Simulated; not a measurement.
## Calculated quadrupolar parameters for CaB2H10O9

The cell is an entry of the Crystallography Open Database (COD), ions relaxed with PBE at fixed cell.

Space group P-1 (No. 2); a = 6.5250, b = 7.8450, c = 8.1240 Å, α = 68.81°, β = 68.38°, γ = 73.44°.

```
site  Wyckoff  site symmetry       x       y       z
  Ca       2i              1  0.4044  0.9978  0.7651
  B3       2i              1  0.3765  0.6792  0.1579
  B5       2i              1  0.1506  0.0019  0.2073
  H7       2i              1  0.1014  0.0750  0.5579
  H9       2i              1  0.9931  0.1769  0.0073
 H11       2i              1  0.9095  0.7699  0.7008
 H13       2i              1  0.3238  0.6012  0.9602
 H15       2i              1  0.3500  0.7498  0.5771
 H17       2i              1  0.5884  0.6739  0.6043
 H19       2i              1  0.2904  0.3061  0.9522
 H21       2i              1  0.8759  0.4800  0.6943
 H23       2i              1  0.1920  0.5684  0.5242
 H25       2i              1  0.2345  0.5076  0.7266
 O27       2i              1  0.3477  0.8542  0.1944
 O29       2i              1  0.0681  0.0583  0.6908
 O31       2i              1  0.1461  0.1185  0.0156
 O33       2i              1  0.1979  0.1122  0.3026
 O35       2i              1  0.2949  0.7162  0.9965
 O37       2i              1  0.2610  0.5345  0.3195
 O39       2i              1  0.3810  0.4060  0.8802
 O41       2i              1  0.4886  0.7920  0.5564
 O43       2i              1  0.1342  0.5897  0.6496
```

One atom of each set is listed.

Method: Kohn–Sham DFT, r2SCAN, plane waves and PAW, scalar-relativistic, 500 eV cutoff, Γ-centred 4×4×4 k-points, Fermi–Dirac smearing 0.02 eV.

C_Q = eQV_zz/h, which is 24.18 MHz for Q = 1 b and V_zz = 10²¹ V/m²; η = (V_xx − V_yy)/V_zz.

⁴³Ca: I = 7/2, Q = -40.80 mb; 11B: I = 3/2, Q = 40.59 mb; 2H: I = 1, Q = 2.858 mb; ¹⁷O: I = 5/2, Q = -25.58 mb. Q values from Pyykkö, Mol. Phys. 116, 1328 (2018).

| site | atoms | first shell | V_zz (10²¹ V/m²) | η | C_Q (MHz) |
| --- | --- | --- | --- | --- | --- |
| Ca | 2 | 7 O at 2.36–2.56 Å | -2.58 | 0.56 | 2.54 |
| B3 | 2 | 4 O at 1.45–1.50 Å | -0.30 | 0.69 | -0.294 |
| B5 | 2 | 4 O at 1.47–1.50 Å | -0.26 | 0.81 | -0.259 |
| H7 | 2 | 1 O at 0.99 Å; also 1 O at 1.87 Å | 3.35 | 0.10 | 0.231 |
| H9 | 2 | 1 O at 0.99 Å; also 1 O at 1.83 Å | 3.17 | 0.09 | 0.219 |
| H11 | 2 | 1 O at 0.99 Å; also 1 O at 1.77 Å | 3.24 | 0.10 | 0.224 |
| H13 | 2 | 1 O at 1.00 Å; also 1 O at 1.77 Å | 2.92 | 0.09 | 0.202 |
| H15 | 2 | 1 O at 0.99 Å; also 1 O at 1.94 Å | 3.34 | 0.12 | 0.231 |
| H17 | 2 | 1 O at 1.01 Å; also 1 O at 1.68 Å | 2.53 | 0.15 | 0.175 |
| H19 | 2 | 1 O at 0.99 Å; also 1 O at 1.79 Å | 3.08 | 0.11 | 0.213 |
| H21 | 2 | 1 O at 0.98 Å; also 1 O at 1.97 Å | 3.53 | 0.09 | 0.244 |
| H23 | 2 | 1 O at 1.01 Å; also 1 O at 1.66 Å | 2.57 | 0.11 | 0.178 |
| H25 | 2 | 1 O at 1.00 Å; also 1 O at 1.68 Å | 2.68 | 0.10 | 0.185 |
| O27 | 2 | 2 B at 1.45–1.47 Å, angle 129°; also 2 Ca at 2.41–3.16 Å | 9.65 | 0.58 | -5.97 |
| O29 | 2 | 1 H at 0.99 Å, 1 B at 1.47 Å, angle 110°; also 1 Ca at 2.36 Å | 11.69 | 0.88 | -7.23 |
| O31 | 2 | 1 H at 0.99 Å, 1 B at 1.50 Å, angle 113°; also 1 H at 1.79 Å, 1 Ca at 2.42 Å | 11.16 | 0.78 | -6.90 |
| O33 | 2 | 1 H at 0.99 Å, 1 B at 1.50 Å, angle 110°; also 1 H at 1.87 Å, 1 Ca at 2.41 Å | 10.76 | 0.81 | -6.66 |
| O35 | 2 | 1 H at 1.00 Å, 1 B at 1.50 Å, angle 111°; also 1 H at 1.83 Å, 1 Ca at 2.41 Å | 10.46 | 0.87 | -6.47 |
| O37 | 2 | 1 H at 0.98 Å, 1 B at 1.50 Å; also 2 H at 1.66–1.68 Å | 11.39 | 0.85 | -7.05 |
| O39 | 2 | 1 H at 0.99 Å, 1 B at 1.49 Å; also 2 H at 1.68–1.77 Å | 10.36 | 0.86 | -6.41 |
| O41 | 2 | 2 H at 0.99–1.01 Å, angle 104°; also 2 Ca at 2.50–2.56 Å | -12.45 | 0.83 | 7.70 |
| O43 | 2 | 2 H at 1.00–1.01 Å, angle 110°; also 3 H at 1.77–1.97 Å | -10.89 | 0.96 | 6.73 |

At H7, H9, H11, H13, H15 and H17 and others V_zz points along its bond to O (within 3°) in each case. At O27 V_zz runs parallel to the line that joins its two neighbours (within 1°).

The largest force is 0.5 eV/Å, so the atoms aren't at the calculated equilibrium and relaxing them would move these values. The lattice is static: at room temperature water may turn and average the couplings of its hydrogen. The entry's hydrogen positions were far off; the other atoms hardly move on relaxation. Where η is near 1 the sign of V_zz means little.

Hardware: 1 thread of Arm Neoverse N1 (aarch64; 56 cores open to the job, memory cap 3.0 GiB, no GPU), a shared host with a load of 0.9 a core. Wall time 11 min, CPU time 11 min, peak memory 2.1 GiB.
